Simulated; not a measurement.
# Bi2Te2S (Tetradymite) (R-3m): reference runs

Aim: a first look at Bi2Te2S (Tetradymite) with PBE, on the cell as given and on a disturbed one.

Everything below comes from runs of the program. Logs are shortened: lines on timing, memory, paths and dates and some standing lists are left out, and cuts for length are marked.

**1. Starting point**

The structure is trigonal, space group R-3m (No. 166). Conventional cell: a = 4.325 Å, b = 4.325 Å, c = 30.071 Å, α = 90.00°, β = 90.00°, γ = 120.00°. Around Bi (site symmetry 3m) lie 3 S at 3.06 Å and 3 Te at 3.13 Å. Around Te (site symmetry 3m) lie 3 Bi at 3.13 Å. Around S (site symmetry -3m) lie 6 Bi at 3.06 Å.

**2. Single point, PBE**

File input.yaml:

```yaml
crystal:
  lattice:
    - [2.1627153757, 1.2486443043, 10.0235946449]
    - [-2.1627153757, 1.2486443043, 10.0235946449]
    - [0.0, -2.4972886087, 10.0235946449]
  atoms:
    - { symbol: Bi, position: [0.392, 0.392, 0.392] }
    - { symbol: Bi, position: [0.608, 0.608, 0.608] }
    - { symbol: Te, position: [0.788, 0.788, 0.788] }
    - { symbol: Te, position: [0.212, 0.212, 0.212] }
    - { symbol: S, position: [0.0, 0.0, 0.0] }
hamiltonian:
  xc: pbe
  pseudopotentials: { kind: paw }
kpoints:
  mp_grid: { grid: [7, 7, 7] }
scf:
  occupations: { method: fermi_dirac, width: 0.05 }
output:
  forces: true
  stress: true
  eigenvalues: true
  write_density: true
  write_potential: true
  elf: true
  volumetric_format: npy
```

Potentials or basis: built-in PAW.

Command:

```sh
$ dft run input.yaml --threads 2 --pin off --max-ram 5120MiB --backend cpu --events-out ev --progress --plain --runs-dir out
```

What it wrote:

```text
Warning: RAYON_NUM_THREADS=2 ignored (pool sized by the plan → 2); use --threads N
basis.fft_grid_basis auto: the FFT boxes are laid along the combinations [[1, -1, 0], [0, 1, 0], [0, -1, 1]] of the cell's own vectors, 4.325, 10.330 and 4.325 Å long. The dense box has 30×72×30 points. Along the cell's own vectors, as sized, it would have 72×72×72, 5.76 times as many. Of the 12 symmetry operations that the crystal satisfies within crystal.symmetry.tolerance (time reversal apart; of a slab, those that keep its plane) the dense box along the cell's own vectors carries 12, and the one as laid loses 8 of those. basis.fft_grid_basis: typed keeps the cell's own vectors: state it where this run's energies or levels are differenced outside the engine with another run's, or held beside a run that keeps those vectors. Those combinations have planes normal to reciprocal vector 3, as the cell's own vectors have. Each planar average written beside output.write_density, output.write_potential has a row for each plane of the box: 30. The volumetric files lie along those combinations, not along the cell's own vectors: a cube or XSF file states them, and fields.json those of NumPy files.
Engine: dft, x86_64-unknown-linux-gnu
Pseudopotentials: kind: paw
Pseudopotential: Bi, paw, valence charge 15, recommended cutoff 420 eV (normal), Bi.paw
Pseudopotential: Te, paw, valence charge 16, recommended cutoff 420 eV (normal), Te.paw
Pseudopotential: S, paw, valence charge 6, recommended cutoff 420 eV (normal), S.paw
Functional definition: PBE
  parameter kappa = 0.804
  parameter beta = 0.06672455060314922
  exchange = pbe_x(kappa = kappa, mu = beta*pi^2/3)
  correlation = pbe_c(beta = beta)
Crystal: 5 atoms, lattice volume = 162.410 Å³
Basis set: ecut = 420 eV, 3189 PW (Γ), FFT grids on a1−a2, a2, −a2+a3, exchange–correlation on 60×144×60 points (8 copies of the dense FFT grid, shifted against one another)
Bands: 41, of which v1, the nominal top of the filled ones, is band 34 counted from 1 (33 counted from 0)
Symmetry: 12 space group operations
Space group: R-3m (ITA 166), of the structure as read, at distance tolerance 5.5e-5 Å
k-points: 44 of 343
Non-local potential: Bi, projectors of the file, l = 0: 2, l = 1: 2, l = 2: 2, l = 3: 2
Non-local potential: Te, projectors of the file, l = 0: 2, l = 1: 2, l = 2: 2, l = 3: 2
Non-local potential: S, projectors of the file, l = 0: 2, l = 1: 2, l = 2: 2
PAW form: soft (Blöchl's): semilocal exchange-correlation on the pseudo side does not see the compensation charge
PAW one-centre angular grid: Bi, 590 points (default); XC on 64 Gauss nodes
PAW one-centre angular grid: Te, 590 points (default); XC on 64 Gauss nodes
PAW one-centre angular grid: S, 110 points (default); XC on 64 Gauss nodes
Initial density: superposition of atomic densities (neutral atoms: chi_scale 0, normalization atom), corrected by the library's trained network
Initial wavefunctions: pseudopotential atomic-orbital guess
Functional: x = pbe(κ = 0.804, μ = 0.2195149727645171), c = pbe(β = 0.06672455060314922)
SCF iter   1: F=—  HF=-39656.437023 eV  |F-HF|=—  |Δ(HF+E_count)|=         —  Δρ=1.34e-3  dr2=7.94e-3  ethr=1.77e-3  ⟨swp⟩=9.5  Hψ=8090  notcnv=0
preconditioner: auto → Resta (q_TF=auto, 2.360 Å⁻¹)  ε∞=4.6  [insulator: Δε(μ)=0.228 eV  Ē_g=8.128 eV  σ=0.050 eV  W_gap=0.81  n_scr=36 (ndim 8)  ℏωp=15.4 eV  f_vac=0.010  D(μ)=0.02/eV (n_scr^D=0)  ε∞_Penn≈4.6]
SCF iter   2: F=—  HF=-39656.433370 eV  |F-HF|=—  |Δ(HF+E_count)|=   3.65e-3  Δρ=7.39e-4  dr2=2.45e-3  ethr=1.17e-5  ⟨swp⟩=2.0  Hψ=3296  notcnv=0  defer=4
SCF iter   3: F=—  HF=-39656.433468 eV  |F-HF|=—  |Δ(HF+E_count)|=   9.77e-5  Δρ=2.46e-4  dr2=1.35e-4  ethr=3.60e-6  ⟨swp⟩=2.2  Hψ=2396  notcnv=0  defer=4
SCF iter   4: F=—  HF=-39656.433494 eV  |F-HF|=—  |Δ(HF+E_count)|=   2.67e-5  Δρ=1.07e-4  dr2=2.19e-5  ethr=1.99e-7  ⟨swp⟩=2.0  Hψ=2286  notcnv=0  defer=4
SCF iter   5: F=—  HF=-39656.433540 eV  |F-HF|=—  |Δ(HF+E_count)|=   4.54e-5  Δρ=2.08e-5  dr2=1.02e-6  ethr=3.23e-8  ⟨swp⟩=2.0  Hψ=2818  notcnv=0  defer=4
SCF iter   6: F=—  HF=-39656.433541 eV  |F-HF|=—  |Δ(HF+E_count)|=   1.02e-6  Δρ=9.10e-6  dr2=2.02e-7  ethr=1.50e-9  ⟨swp⟩=2.2  Hψ=2623  notcnv=0  defer=4
SCF iter   7: F=-39656.433541 eV  HF=-39656.433541 eV  |F-HF|=5.75e-10  |Δ(HF+E_count)|=   2.74e-8  Δρ=2.48e-6  dr2=1.10e-8  ethr=1.47e-10  ⟨swp⟩=14.6  Hψ=14354  notcnv=0
SCF 1 converged in 7 iterations: F = -39656.433541 eV  dr2 = 1.10e-8
SCF converged after 7 iterations
Free energy (F): -39656.433541 eV
Harris-Foulkes:  -39656.433541 eV  (|F-HF|=5.75e-10)
Internal energy: -39656.433349 eV  (E = F + TS)
E sigma→0 (E₀):  -39656.433445 eV
Entropy (-TS):   -0.000192 eV (-0.038 meV/atom)
Fermi energy:    8.445367 eV
--- Per-component energies (eV) ---
  E_band       = -778.969522
  E_kinetic    = 1064.974875
  E_local      = -5912.629665  (includes V_loc(G=0)·N_el)
  E_nonlocal   = 530.690468
  E_hartree    = 2728.228117
  E_xc         = -647.102664
  E_vxc        = -582.154816  (∫ρ·V_xc dr)
  E_paw        = -31250.162982  (= ΣΔE_a)
  E_vpaw       = -1336.306613  (= ΣTr[D̂ρ^β])
  E_aug_tail   = -0.001232  (compensation charges beyond the density's cutoff)
  E_ewald      = -6170.430265
  E_smearing   = -0.000192  (= −TS)
  E_closure    = 0.000000  (closes the sum)
  Σ components = -39656.433541   (vs F -39656.433541, Δ=0.00e0)
--- Forces (eV/Å), atoms counted from 1 ---
  atom   1  Bi    -0.00000000    -0.00000000     0.42442324
  atom   2  Bi     0.00000000     0.00000000    -0.42442324
  atom   3  Te    -0.00000000     0.00000000    -0.71002143
  atom   4  Te     0.00000000    -0.00000000     0.71002143
  atom   5  S     -0.00000000     0.00000000    -0.00000000
  max |Σ_I F_I| component: 1.11e-16 eV/Å
--- Stress (GPa, compression-positive) ---
       -1.326803       0.000000      -0.000000
        0.000000      -1.326803       0.000000
       -0.000000       0.000000      -2.124900
  P = ⅓ Tr σ = -1.5928 GPa (-15.928 kbar)
--- Band table (eV; the first three rows and the last of 44) ---
  k-point 0: bands = ["-28.1808", "-28.1797", "-28.1781", "-28.1781", "-28.1730", "-28.1730", "-28.1585", "-28.1585", "-28.1583", "-28.1583", "-14.8112", "-14.8112", "-14.8103", "-14.8103", "-14.8056", "-14.8040", "-14.7987", "-14.7987", "-14.7942", "-14.7942", "-5.2199", "-3.9201", "-3.3579", "-0.5056", "-0.4453", "5.9332", "6.0491", "6.0491", "6.3463", "7.1412", "7.1412", "7.6858", "7.6858", "8.3268", "8.5615", "9.2858", "9.2858", "10.5191", "10.7318", "10.7318", "13.9083"]
  k-point 1: bands = ["-28.1808", "-28.1797", "-28.1782", "-28.1778", "-28.1731", "-28.1729", "-28.1587", "-28.1584", "-28.1582", "-28.1580", "-14.8122", "-14.8106", "-14.8082", "-14.8074", "-14.8042", "-14.8031", "-14.8001", "-14.7995", "-14.7958", "-14.7941", "-5.0610", "-3.7739", "-3.2445", "-0.7223", "-0.5005", "5.1741", "5.6107", "5.7677", "6.1090", "6.9565", "7.1180", "7.2915", "7.3555", "7.5715", "9.5722", "9.9109", "10.0729", "10.4762", "10.6057", "10.8518", "13.1464"]
  k-point 2: bands = ["-28.1807", "-28.1797", "-28.1785", "-28.1772", "-28.1736", "-28.1726", "-28.1588", "-28.1580", "-28.1580", "-28.1573", "-14.8153", "-14.8119", "-14.8070", "-14.8027", "-14.8026", "-14.8014", "-14.7995", "-14.7974", "-14.7963", "-14.7942", "-4.6176", "-3.3918", "-2.9426", "-1.2890", "-0.7848", "4.2219", "4.9406", "5.2165", "5.3203", "6.1655", "6.4311", "7.2674", "7.3864", "7.5968", "9.2796", "10.0056", "10.2293", "10.9493", "11.1317", "11.9479", "12.3757"]
  k-point 43: bands = ["-28.1808", "-28.1797", "-28.1782", "-28.1778", "-28.1731", "-28.1729", "-28.1587", "-28.1584", "-28.1582", "-28.1580", "-14.8122", "-14.8106", "-14.8082", "-14.8074", "-14.8042", "-14.8032", "-14.8001", "-14.7995", "-14.7958", "-14.7941", "-5.0249", "-4.0283", "-2.8506", "-1.2847", "-0.1049", "5.2043", "5.7156", "5.7877", "6.0153", "6.7198", "6.8545", "7.3088", "7.6332", "8.0041", "9.1371", "9.5950", "9.8935", "10.7604", "10.8429", "11.0725", "13.5261"]
```

Run time: 12 s. Hardware: 2 threads of AMD EPYC 7R43 (Zen 3), shared host; peak memory 0.6 GiB.

Results:

```
Free energy            : -39656.4335 eV
Pressure               : -1.6 GPa
Largest force          : 0.710 eV/Å
Band gap on the k mesh : 0.23 eV, direct
```

Forces in eV/Å, atoms in the order of the input:
```
Bi   0.000  0.000  0.424
Bi   0.000  0.000 -0.424
Te   0.000  0.000 -0.710
Te   0.000  0.000  0.710
S    0.000  0.000  0.000
```

Stress tensor (GPa, compression positive):
```
-1.33  0.00  0.00
 0.00 -1.33  0.00
 0.00  0.00 -2.12
```

Caveat: odd divisions of the mesh miss points on the zone boundary, where band edges often lie, so the gap on the mesh can be too wide; spin-orbit coupling is left out, which as a rule narrows the gap of such compounds by several tenths of an eV. A k mesh can miss the band edges.

**3. Single point, PBE (atoms moved at random, drawn with an rms of 0.05 Å)**

File input.yaml:

```yaml
crystal:
  lattice:
    - [2.1627153757, 1.2486443043, 10.0235946449]
    - [-2.1627153757, 1.2486443043, 10.0235946449]
    - [0.0, -2.4972886087, 10.0235946449]
  atoms:
    - { symbol: Bi, position: [0.395205, 0.388188, 0.39155] }
    - { symbol: Bi, position: [0.607695, 0.612115, 0.605747] }
    - { symbol: Te, position: [0.788482, 0.778986, 0.793806] }
    - { symbol: Te, position: [0.192131, 0.209482, 0.235486] }
    - { symbol: S, position: [0.009326, 0.000232, -0.006019] }
hamiltonian:
  xc: pbe
  pseudopotentials: { kind: paw }
kpoints:
  mp_grid: { grid: [7, 7, 7] }
scf:
  occupations: { method: fermi_dirac, width: 0.05 }
output:
  forces: true
  stress: true
  eigenvalues: true
```

Potentials or basis: built-in PAW.

Command:

```sh
$ dft run input.yaml --threads 2 --pin off --max-ram 5120MiB --backend cpu --events-out ev --progress --plain --runs-dir out
```

Wall time 50 s (2 threads of AMD EPYC 7R43 (Zen 3), shared host); peak memory 1 GiB.

Results (log left out):

```
Free energy            : -39656.4268 eV
Pressure               : -1.4 GPa
Largest force          : 0.775 eV/Å
Band gap on the k mesh : 0.23 eV, direct
```

Forces in eV/Å, atoms in the order of the input:
```
Bi   0.012 -0.017  0.421
Bi  -0.061 -0.154 -0.438
Te  -0.024  0.073 -0.581
Te   0.130  0.271  0.714
S   -0.057 -0.174 -0.116
```

Stress tensor (GPa, compression positive):
```
-1.05  0.10 -0.31
 0.10 -1.32 -0.34
-0.31 -0.34 -1.79
```

Levels at points of the mesh, in eV from the valence-band top:
```csv
k point,band 30,band 31,band 32,band 33,band 34,band 35,band 36,band 37,band 38,band 39
"(0.00, 0.00, 0.00)",-1.20,-1.13,-0.69,-0.55,0.00,0.23,0.90,1.04,2.19,2.39
```

Caveat: odd divisions of the mesh miss points on the zone boundary, where band edges often lie, so the gap on the mesh can be too wide; spin-orbit coupling is left out, which as a rule narrows the gap of such compounds by several tenths of an eV. A k mesh can miss the band edges.
